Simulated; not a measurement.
# LDA, PBE, PBEsol and r²SCAN on CdSe

```
Cd Se
1.0
     0.00000    3.07027    3.07027
     3.07027    0.00000    3.07027
     3.07027    3.07027    0.00000
Cd Se
1 1
Direct
  0.00000 0.00000 0.00000
  0.25000 0.25000 0.25000
```

Atom numbers follow the list: Cd1, Se2.

The cell is the one relaxed in the Materials Project (mp-2691), not relaxed further here; entries there can be hypothetical.

One fixed cell is solved with several functionals by all-electron LAPW, scalar-relativistically. A positive pressure means that the functional wants a larger cell.

The runs use a Γ-centred 8×8×8 k mesh, Fermi–Dirac smearing of 0.03 eV, basis error target 1 meV/atom, no spin polarisation.

Gaps under 0.4 eV may close at points that the mesh misses.

```tsv
setting	P (GPa)	gap over the k mesh and a high-symmetry path (eV)	lowest level at Γ above −25 eV, from the valence-band top or, without a gap, the Fermi level (eV)
PBE	1.30	0.55	-12.44
LDA	-3.25	0.27	-12.52
PBEsol	-1.39	0.43	-12.47
r²SCAN	-0.18	1.04	-12.84
```

Timing: 4 timed runs behind this (inputs of 2 atoms) took 19 to 41 s of wall time each, on one thread of Arm Neoverse V1. Launch command of the longest: `dft run input.yaml --threads 1 --pin off --max-ram 3072MiB --backend cpu --events-out ev --progress --plain --runs-dir out`. The hosts were shared, and the program was a development build.
